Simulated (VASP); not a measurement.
Runs of VASP 6.6.1 on SnS. It takes space group Cmcm (No. 63, orthorhombic). Conventional cell: a = 4.148 Å, b = 11.480 Å, c = 4.177 Å, α = 90.00°, β = 90.00°, γ = 90.00°. Around Sn (site symmetry m2m) lie 5 S at 2.63 to 2.96 Å. S (site symmetry m2m) has 5 Sn at 2.63 to 2.96 Å as nearest neighbours. Measurements of this composition are mostly on another form, of space group No. 62.

```csv
task,level,cell,k mesh,cutoff (eV),gap on the mesh (eV),pressure (GPa),relaxed volume (Å³/atom)
relaxation of cell and atoms,PBE,relaxed,10 × 10 × 8,600,(c),0.0,25.04
relaxation of cell and atoms,PBEsol,relaxed,4 × 4 × 4,600,(a),0.0,23.13
relaxation of cell and atoms,PBEsol,relaxed,10 × 10 × 8,300,none,0.0,(b)
single point,PBEsol,as given,10 × 10 × 8,520,0.58,-4.3,-
relaxation of cell and atoms,PBEsol,relaxed,10 × 10 × 8,600,0.03,0.0,23.07
```

Alike in all rows: potentials or basis VASP PAW PBE potentials, release 64 (Sn_d, S); no spin polarisation; smearing gaussian 0.02 eV.

Fill in the values left out.

(a) 0.26; (b) 22.84; (c) 0.39.

Caveats: spin-orbit coupling is left out, which moves the levels of the heavy elements (some runs); the PAW data sets were made with another functional, which shifts forces and pressure a little (some runs); the cutoff is under 1.25 times the usual one of these potentials, so pressure, stress and relaxed cells hold a basis-set (Pulay) error (some runs); the cell was measured hot, at 905 K (some runs).

A k mesh can miss the band edges, and the runs leave out spin-orbit coupling on Sn.

A gap of «none» marks a metal or a gap under the smearing width.

Wall time of the runs with 4 atoms in the input: PBEsol single point, 2.5 min; PBEsol cell relaxation (3 runs), 6.4 to 47 min each; PBE cell relaxation, 40 min. They ran on one MPI rank of Intel Xeon 6975P-C (Granite Rapids). Launch command: `mpirun -np 1 vasp_std > vasp.out`. The times give a sense of scale, and aren't a controlled comparison. The hosts were shared with other jobs.
